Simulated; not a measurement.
# Nb: the effect of functional

The system is Nb.

```
CELL_PARAMETERS angstrom
0.00000 2.07182 2.07182
2.07182 0.00000 2.07182
2.07182 2.07182 0.00000
ATOMIC_POSITIONS crystal
Nb 0.00000 0.00000 0.00000
```

This isn't the form of Nb at room conditions, which is bcc.

The cell isn't the ideal one: volume scaled by 0.94.

Alike in all runs:

* Program: an electronic-structure code
* Task: single point
* Potentials or basis: all-electron LAPW, scalar-relativistic
* Basis error allowed: 0.001 eV/atom
* k mesh: 11 × 11 × 11
* Occupations: fermi-dirac, width 0.05 eV
* Spin: no spin polarisation

Problem. One run gave: pressure 3.0 GPa. Which functional did it use?
A. r2SCAN
B. LDA
C. PBEsol

Solution. C.

```csv
functional,cutoff,pressure (GPa)
LDA,209 eV (chosen from the basis error),-1.0
PBEsol,209 eV (chosen from the basis error),3.0
r2SCAN,210 eV (chosen from the basis error),8.4
```

Runs at the PBE level aren't shown here.

Wall-clock times: LDA single point, 4.3 s; PBEsol single point, 4.4 s; r2SCAN single point, 5.8 s. They ran on one thread of Arm Neoverse V1. This isn't a like-for-like benchmark. The hosts were shared with other jobs. The program was a development build.
